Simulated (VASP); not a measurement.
# Na₂S, self-consistent run: which settings are enough?

Na₂S, Imm2 (no. 44), 3 atoms in the cell. PBEsol; PAW potentials S, Na_pv (PBE set). VASP 6.6.1. The cell is changed on purpose: last atom moved by 0.05 Å along z, cell strained by -1.0% along z.

Wanted: energy within 2 meV/atom.

What the run is for: energy.

Caution: the series after EDIFF ran at its loose choice, so their scatter is partly unfinished convergence.

POSCAR:
```
Na2S
1.0
    0.0000000000      3.2735000000      3.2407650000
    3.2735000000      0.0000000000      3.2407650000
    3.2735000000      3.2735000000      0.0000000000
S Na
1 2
Direct
    0.0000000000      0.0000000000      0.0000000000
    0.7500000000      0.7500000000      0.7500000000
    0.2576370900      0.2576370900      0.2423629100
```

The series start from Plane-wave cutoff (eV): 340; k-point mesh: 6 × 6 × 6; Precision mode (PREC): Accurate; Electronic threshold (eV): 1e-6; Bands in all (NBANDS): 21; Aspherical gradient terms in the spheres (LASPH): yes; Electronic algorithm: ALGO=Normal; Delay and inner steps: defaults; Density mixing: defaults. Each series keeps the choices made before it, and each single choice may use up half of a tolerance.

## Plane-wave cutoff (eV)

| Plane-wave cutoff (eV) | Energy less reference (meV/atom) | SCF iterations | Time (s) |
|---|---|---|---|
| 210 | 81.8 | 14 | 7.1 |
| 260 | 5.3 | 13 | 6.5 |
| 300 | 3.4 | 13 | 14 |
| 340 | 2.8 | 13 | 15 |
| 390 | 1.6 | 13 | 18 |
| 460 | 0.5 | 13 | 15 |
| 550 | 0.4 | 13 | 24 |
| 690 (reference) | 0.0 | 13 | 36 |

Chosen: 460, the loosest value from which every tighter one stays within half of the tolerance.

## k-point mesh

| k-point mesh | Energy less reference (meV/atom) | SCF iterations | Time (s) |
|---|---|---|---|
| 2 × 2 × 2 | 111.1 | 14 | 3.6 |
| 3 × 3 × 3 | 10.5 | 13 | 4.3 |
| 4 × 4 × 4 | 1.4 | 13 | 8.0 |
| 5 × 5 × 5 | 0.2 | 13 | 11 |
| 6 × 6 × 6 | 0.0 | 13 | 15 |
| 7 × 7 × 7 | 0.0 | 13 | 21 |
| 9 × 9 × 9 | 0.0 | 13 | 38 |
| 12 × 12 × 12 (reference) | 0.0 | 13 | 80 |

Chosen: 5 × 5 × 5.

## Precision mode (PREC)

| Precision mode (PREC) | Energy less reference (meV/atom) | SCF iterations | Time (s) |
|---|---|---|---|
| SingleN | -0.3 | 13 | 6.2 |
| Normal | -0.1 | 13 | 5.8 |
| Accurate (reference) | 0.0 | 13 | 11 |

Chosen: SingleN.

## Electronic threshold (eV)

| Electronic threshold (eV) | Energy less reference (meV/atom) | SCF iterations | Time (s) |
|---|---|---|---|
| 0.001 | 0.0 | 10 | 4.5 |
| 0.0001 | 0.0 | 11 | 5.1 |
| 1e-5 | 0.0 | 13 | 5.7 |
| 1e-6 | 0.0 | 13 | 6.2 |
| 1e-7 | 0.0 | 14 | 5.9 |
| 1e-8 (reference) | 0.0 | 17 | 7.0 |

Chosen: 0.001.

## Bands in all (NBANDS)

| Bands in all (NBANDS) | Energy less reference (meV/atom) | SCF iterations | Time (s) |
|---|---|---|---|
| 11 | 0.4 | 9 | 2.7 |
| 12 | 0.4 | 9 | 2.7 |
| 14 | 0.4 | 9 | 3.0 |
| 16 | 0.2 | 9 | 3.2 |
| 21 | 0.0 | 10 | 4.5 |
| 32 (reference) | 0.0 | 10 | 6.6 |

Chosen: 11.

## Aspherical gradient terms in the spheres (LASPH)

| Aspherical gradient terms in the spheres (LASPH) | Energy less reference (meV/atom) | SCF iterations | Time (s) |
|---|---|---|---|
| yes | 0.0 | 9 | 2.7 |
| no | 0.0 | 9 | 2.0 |

Chosen: yes; no other choice that stays within half of the tolerance saves 30 % of the time.

## Electronic algorithm

| Electronic algorithm | Energy less reference (meV/atom) | SCF iterations | Time (s) |
|---|---|---|---|
| ALGO=Normal | 0.0 | 9 | 2.7 |
| ALGO=Fast | -0.9 | 13 | 3.3 |
| ALGO=VeryFast | -0.5 | 16 | 3.3 |
| ALGO=All ISEARCH=1 | -0.3 | 12 | 3.4 |
| ALGO=All ISEARCH=0 | -0.3 | 12 | 3.5 |
| ALGO=Damped TIME=0.4 | -0.3 | 16 | 3.7 |
| ALGO=Damped TIME=0.1 | 0.2 | 25 | 4.9 |

Chosen: ALGO=Normal.

## Delay and inner steps

| Delay and inner steps | Energy less reference (meV/atom) | SCF iterations | Time (s) |
|---|---|---|---|
| defaults | 0.0 | 9 | 2.7 |
| NELMDL=-2 | -0.3 | 9 | 2.8 |
| NELMDL=-8 | 0.0 | 12 | 2.8 |
| NELMDL=-12 | 0.0 | 16 | 3.3 |
| NRMM=2 | 0.0 | 9 | 2.4 |
| NRMM=6 | 0.0 | 9 | 2.5 |
| WEIMIN=0.001 | 0.0 | 9 | 2.3 |

Chosen: defaults.

## Density mixing

| Density mixing | Energy less reference (meV/atom) | SCF iterations | Time (s) |
|---|---|---|---|
| defaults | 0.0 | 9 | 2.7 |
| AMIN=0.01 | 0.0 | 9 | 2.4 |
| MAXMIX=-10 | 0.0 | 9 | 2.5 |
| BMIX=0.5 | -0.2 | 9 | 2.4 |
| AMIX=0.4 AMIN=0.6 IMIX=2 | -1.2 | 14 | 3.7 |
| BMIX=2.0 | 0.9 | 9 | 2.4 |
| AMIX=0.4 IMIX=1 | 0.7 | 9 | 2.5 |

Chosen: defaults.

All of these runs have EDIFF = 0.001, as chosen above, so part of the differences may be unfinished self-consistency or another electronic state.

## All choices together

| Input | Energy less reference (meV/atom) | Time (s) |
|---|---|---|
| the program's defaults (naive) | 7.4 | 1.7 |
| chosen settings | 0.8 | 2.7 |
| reference settings throughout | 0.0 | 323 |

The tolerance is met.

## The input

INCAR:
```
SYSTEM = Na2S
GGA = PS
ISMEAR = 0
SIGMA = 0.03
LWAVE = .FALSE.
LCHARG = .FALSE.
ISIF = 2
PREC = SingleN
LASPH = .TRUE.
LREAL = .FALSE.
ALGO = Normal
EDIFF = 0.001
NELM = 120
GGA_COMPAT = .FALSE.
ENCUT = 460
EFERMI = MIDGAP
NBANDS = 11
```

KPOINTS:
```
Automatic mesh
0
Gamma
  5 5 5
  0 0 0
```

Commands:
```
cat potpaw_PBE.64/S/POTCAR potpaw_PBE.64/Na_pv/POTCAR > POTCAR
mpirun -np 1 vasp_std > vasp.out
```

The chosen input took VASP 6.6.1 2.7 s on 1 core (Intel Xeon 6975P-C (Granite Rapids)), a shared host.

## An input that fails: tetrahedra on too few k points

VASP's message: IBZKPT: tetrahedron method fails for NKPT<4. NKPT = 1.

k mesh: 6 × 6 × 6 becomes 1 × 1 × 1.

Changes against the starting input:
```
- ISMEAR = 0
- NELM = 120
+ ISMEAR = -5
+ NELM = 82
```
